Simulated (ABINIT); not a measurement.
# B2W (P6/mmm) in ABINIT: equation of state

How stiff is B2W in PBE, and what volume does it want? The cell is scaled to several volumes.

All numbers are computed with ABINIT 10.8.3 (patched build); they aren't measurements. Logs are shortened: lines on timing, memory, paths and dates and some standing lists are left out, and cuts for length are marked. The log counts tension as positive stress, the text compression.

## Step 1: The crystal as given

Symmetry: P6/mmm, No. 191, hexagonal system. The conventional cell has a = 3.020 Å, b = 3.020 Å, c = 3.050 Å, α = 90.00°, β = 90.00°, γ = 120.00°. Around W (site symmetry 6/mmm) lie 12 B at 2.32 Å. B (site symmetry -6m2) is surrounded by 3 B at 1.74 Å.

## Step 2: Equation of state, PBE

Contents of run.abi:

```
# Datasets: one volume each
ndtset 7
getwfk -1
scalecart1 3*0.9795861087
scalecart2 3*0.9864848297
scalecart3 3*0.9932883884
scalecart4 3*1.0000000000
scalecart5 3*1.0066227096
scalecart6 3*1.0131594038
scalecart7 3*1.0196128224

# Pseudopotentials
pp_dirpath "./"
pseudos "W.GGA_PBE-JTH.xml, B.GGA_PBE-JTH.xml"

# Structure
acell 3.02 3.02 3.05 Angstrom
rprim
     1.0000000000     0.0000000000     0.0000000000
    -0.5000000000     0.8660254038     0.0000000000
     0.0000000000     0.0000000000     1.0000000000
ntypat 2
znucl 74 5
natom 3
typat 1 2 2
xred
     0.0000000000     0.0000000000     0.0000000000
     0.6666666667     0.3333333333     0.5000000000
     0.3333333333     0.6666666667     0.5000000000

# Plane-wave basis
ecut 435.382180 eV
pawecutdg 32.0
pawovlp 30

# k points
kptopt 1
ngkpt 10 10 9
nshiftk 1
shiftk 0.0 0.0 0.0

# Exchange and correlation
ixc 11

# Bands and occupations
nband 14
occopt 3
tsmear 0.05 eV

# SCF cycle
nstep 100
tolvrs 1.0e-9

# Output
iomode 3
prtwf 1
prtden 0
prteig 0
prtebands 0
enunit 1
```

Potentials or basis: JTH PAW PBE v2.0.

Run with:

```console
$ abinit run.abi > log 2>&1
```

run.abo:

```text
.Version 10.8.3 of ABINIT
 DATASET    1 : space group P6/m m m (#191); Bravais hP (primitive hexag.)
================================================================================
 Values of the parameters that define the memory need for DATASET  1.
     intxc =       0    ionmov =       0      iscf =      17    lmnmax =      18
     lnmax =       6     mgfft =      24  mpssoang =       3    mqgrid =    3001
     natom =       3  nloc_mem =       2    nspden =       1   nspinor =       1
    nsppol =       1      nsym =      24    n1xccc =       1    ntypat =       2
    occopt =       3   xclevel =       2
       mpw =         479          nfft =       13824          nkpt =          70
 PAW method is used; the additional fine FFT grid is defined by:
   mgfftf=        30    nfftf =     27000
================================================================================
================================================================================
[... 71 lines left out ...]
 DATASET    7 : space group P6/m m m (#191); Bravais hP (primitive hexag.)
================================================================================
 Values of the parameters that define the memory need for DATASET  7.
     intxc =       0    ionmov =       0      iscf =      17    lmnmax =      18
     lnmax =       6     mgfft =      24  mpssoang =       3    mqgrid =    3001
     natom =       3  nloc_mem =       2    nspden =       1   nspinor =       1
    nsppol =       1      nsym =      24    n1xccc =       1    ntypat =       2
    occopt =       3   xclevel =       2
       mpw =         540          nfft =       13824          nkpt =          70
 PAW method is used; the additional fine FFT grid is defined by:
   mgfftf=        30    nfftf =     27000
================================================================================
================================================================================

--------------------------------------------------------------------------------
------------- Echo of variables that govern the present computation ------------
--------------------------------------------------------------------------------
 -outvars: echo values of preprocessed input variables --------
            acell      5.7069729002E+00  5.7069729002E+00  5.7636646840E+00 Bohr
              amu      1.83850000E+02  1.08110000E+01
             ecut      1.60000000E+01 Hartree
           enunit           1
           getwfk          -1
                       outvar_i_n : Printing only first  50 k-points.
              ixc          11
           jdtset        1    2    3    4    5    6    7
                       outvar_i_n : Printing only first  50 k-points.
         kptrlatt       10    0    0      0   10    0      0    0    9
          kptrlen1     5.08140527E+01
          kptrlen2     5.11719100E+01
          kptrlen3     5.15248308E+01
          kptrlen4     5.18729822E+01
[... 95 lines left out ...]

 chkinp: Checking input parameters for consistency, jdtset=   1.

 chkinp: Checking input parameters for consistency, jdtset=   2.
[... 46 lines left out ...]
 getcut: wavevector=  0.0000  0.0000  0.0000  ngfft=  30  30  30
         ecut(hartree)=     32.000   => boxcut(ratio)=   2.08660

--- Pseudopotential description ------------------------------------------------
- pspini: atom type   1  psp file is ./W.GGA_PBE-JTH.xml
 Pseudopotential format is: paw10
 basis_size (lnmax)=  6 (lmn_size= 18), orbitals=   0   0   1   1   2   2
 Spheres core radius: rc_sph= 2.41188978
 Shapefunction is BESSEL type: shapef(r,l)=aa(1,l)*jl(q(1,l)*r)+aa(2,l)*jl(q(2,l)*r)
 Radius for shape functions =  2.10354610
 Compensation charge density is not taken into account in XC energy/potential

- pspini: atom type   2  psp file is ./B.GGA_PBE-JTH.xml
 Pseudopotential format is: paw10
 basis_size (lnmax)=  4 (lmn_size=  8), orbitals=   0   0   1   1
 Spheres core radius: rc_sph= 1.70616958
 Shapefunction is SIN type: shapef(r)=[sin(pi*r/rshp)/(pi*r/rshp)]**2
 Radius for shape functions =  1.40269776
 Compensation charge density is not taken into account in XC energy/potential

   1.10925715E+03                                ecore*ucvol(ha*bohr**3)
--------------------------------------------------------------------------------

[... 1306 lines left out ...]
-Cartesian components of stress tensor (GPa)         [Pressure=  1.2623E+01 GPa]
- sigma(1 1)= -7.29046792E+00  sigma(3 2)=  0.00000000E+00
- sigma(2 2)= -7.29046796E+00  sigma(3 1)=  0.00000000E+00
- sigma(3 3)= -2.32875697E+01  sigma(2 1)=  0.00000000E+00

== END DATASET(S) ==============================================================
================================================================================

 -outvars: echo values of variables after computation  --------
            acell      5.7069729002E+00  5.7069729002E+00  5.7636646840E+00 Bohr
           etotal1    -7.4733101860E+01
           etotal2    -7.4740378285E+01
           etotal3    -7.4746360973E+01
           etotal4    -7.4751184259E+01
           etotal5    -7.4754939214E+01
           etotal6    -7.4757727001E+01
           etotal7    -7.4759634089E+01
            fcart1    -1.0034355193E-30 -5.7933376718E-31 -0.0000000000E+00
                      -1.0034355193E-30  1.1586675344E-30 -0.0000000000E+00
                       2.0068710386E-30 -5.7933376718E-31 -0.0000000000E+00
            fcart2    -1.9928365163E-30 -1.1505646991E-30 -0.0000000000E+00
                      -1.9928365163E-30 -4.6022587965E-30 -0.0000000000E+00
                       3.9856730326E-30  5.7528234956E-30 -0.0000000000E+00
            fcart3     1.9791865226E-30  5.7134193580E-30 -0.0000000000E+00
                      -6.9271528292E-30 -1.9996967753E-29 -0.0000000000E+00
                       4.9479663066E-30  1.4283548395E-29 -0.0000000000E+00
            fcart4    -9.8295149570E-31 -5.6750731064E-31 -0.0000000000E+00
[... 52 lines left out ...]
           xangst3     0.0000000000E+00  0.0000000000E+00  0.0000000000E+00
                       1.4998654665E+00  8.6594773084E-01  1.5147647923E+00
                       1.3047814399E-16  1.7318954617E+00  1.5147647923E+00
           xangst4     0.0000000000E+00  0.0000000000E+00  0.0000000000E+00
                       1.5100000000E+00  8.7179890649E-01  1.5250000000E+00
                       3.9668218043E-17  1.7435978130E+00  1.5250000000E+00
           xangst5     0.0000000000E+00  0.0000000000E+00  0.0000000000E+00
                       1.5200002915E+00  8.7757257748E-01  1.5350996321E+00
                      -4.1256340961E-17  1.7551451550E+00  1.5350996321E+00
           xangst6     0.0000000000E+00  0.0000000000E+00  0.0000000000E+00
                       1.5298706997E+00  8.8327126033E-01  1.5450680908E+00
                       1.6520345876E-16  1.7665425207E+00  1.5450680908E+00
           xangst7     0.0000000000E+00  0.0000000000E+00  0.0000000000E+00
                       1.5396153618E+00  8.8889734361E-01  1.5549095542E+00
                       3.1996298174E-17  1.7777946872E+00  1.5549095542E+00
             xred      0.0000000000E+00  0.0000000000E+00  0.0000000000E+00
                       6.6666666667E-01  3.3333333333E-01  5.0000000000E-01
                       3.3333333333E-01  6.6666666667E-01  5.0000000000E-01
 Calculation completed.
```

Wall time 1.8 min (1 thread of Arm Neoverse V1, shared host); peak memory 0.14 GiB.

What came out:

```yaml
Equilibrium_volume: "8.84 Å³/atom (rough: see the caveat)"
Bulk_modulus_at_fixed_shape_and_positions: 332 GPa (rough)
```

Energy against volume, from the lowest point:
| volume (Å³/atom) | energy (meV/atom) |
| --- | --- |
| 7.548 | 240.66 |
| 7.709 | 174.66 |
| 7.870 | 120.39 |
| 8.030 | 76.64 |
| 8.191 | 42.58 |
| 8.351 | 17.30 |
| 8.512 | 0.00 |

Caveat: pressures at fixed basis lie under the slope of the energies; the minimum lies near or beyond the end of the volumes run; the cell was scaled at fixed shape and fractional positions, which overstates the stiffness of a crystal with free parameters, most of all of layers and chains; the atomic spheres overlap.
